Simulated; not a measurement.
The system is BaO2.

```xyz
3
Lattice="-1.9008 1.9008 3.3893 1.9008 -1.9008 3.3893 1.9008 1.9008 -3.3893" Properties=species:S:1:pos:R:3 pbc="T T T"
Ba    0.0000    0.0000    0.0000
O     0.0000    0.0000    4.1302
O     0.0000    0.0000    2.6484
```

| Quantity | Value |
| --- | --- |
| Program | unnamed code |
| Task | relaxation of cell and atoms |
| Functional | BLYP |
| Dispersion | D3(BJ) |
| Potentials or basis | built-in PAW |
| Cutoff | 420 eV (not typed: the program's choice for these potentials) |
| k mesh | 10 × 10 × 10 |
| Occupations | fermi-dirac, width 0.05 eV |
| Spin | no spin polarisation |

At the start: volume 16.33 Å³/atom.

Where does the relaxation end?

It ends after 7 steps and the volume is 16.81 Å³/atom (+3.0 %); space group I4/mmm (No. 139, to 0.05 Å).

Step by step:
```tsv
step	energy change (eV)	largest force (eV/Å)	volume (Å³)
1	0.0000	0.5275	48.98
2	-0.0112	0.0734	50.16
3	-0.0110	0.0053	50.33
4	-0.0110	0.0005	50.35
5	-0.0164	0.0017	50.35
6	-0.0160	0.0003	50.44
7	-0.0165	0.0003	50.44
```

Final structure:
```
CELL_PARAMETERS angstrom
-1.91516 1.91516 3.43818
1.91516 -1.91516 3.43818
1.91516 1.91516 -3.43818
ATOMIC_POSITIONS crystal
Ba 0.00000 0.00000 0.00000
O 0.60984 0.60984 0.00000
O 0.39016 0.39016 0.00000
```

Caveat: the plane-wave basis is chosen anew once the cell has moved, so the energies of steps on either side of that aren't comparable; the pressure holds a Pulay correction of +0.6 GPa for the finite cutoff; the PAW data sets come from PBE, with cores solved anew for the run's functional, which leaves a small shift of forces and pressure.

A run of the BLYP+D3(BJ) cell relaxation behind this (3 atoms in its input) took 27 s (wall time) on one thread of Intel Xeon at 2.3 GHz, with a peak memory of 0.41 GiB. Command: `dft run input.yaml --threads 1 --pin off --max-ram 3584MiB --backend cpu --events-out ev --progress --plain --runs-dir out`. The host was shared, so the time is rough. The program was a development build.
